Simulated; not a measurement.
Starting structure of a cell relaxation (symmetry kept):

```
Bi F
1.0
     0.00000    2.89265    2.89265
     2.89265    0.00000    2.89265
     2.89265    2.89265    0.00000
Bi F
1 3
Direct
  0.00000 0.00000 0.00000
  0.50000 0.50000 0.50000
  0.25000 0.25000 0.25000
  0.75000 0.75000 0.75000
```

Level of theory: DFT PBE+D3(BJ), scalar-relativistic, plane waves, PAW.

Settings: cutoff 420 eV, Γ-centred mesh 8×8×8 on the computed 4-atom cell, Gaussian smearing of 0.02 eV; no spin polarisation.

Q: What does it relax to?

A: The volume decreases by 0.22 Å³/atom to 11.89 Å³/atom, and the energy falls by 1.5 meV/atom. Final structure:
```cif
data_structure
_symmetry_space_group_name_H-M 'Fm-3m'
_symmetry_Int_Tables_number 225
_cell_length_a 5.7507
_cell_length_b 5.7507
_cell_length_c 5.7507
_cell_angle_alpha 90.000
_cell_angle_beta 90.000
_cell_angle_gamma 90.000
_cell_volume 190.18
loop_
_atom_site_label
_atom_site_type_symbol
_atom_site_symmetry_multiplicity
_atom_site_Wyckoff_symbol
_atom_site_fract_x
_atom_site_fract_y
_atom_site_fract_z
_atom_site_occupancy
Bi1 Bi 4 a 0.00000 0.00000 0.00000 1
F1 F 4 b 0.50000 0.00000 0.00000 1
F2 F 8 c 0.25000 0.75000 0.75000 1
```

Spin–orbit coupling is left out, which can shift energies with elements as heavy as these.

Cost: a run of the PBE+D3(BJ) cell relaxation behind this (4 atoms in its input) needed 11 s of wall time on one thread of Arm Neoverse V2. Command: `dft run input.yaml --threads 1 --pin off --max-ram 2560MiB --backend cpu --events-out ev --progress --plain --runs-dir out`. The host was shared, so the time is rough. The program was a development build.
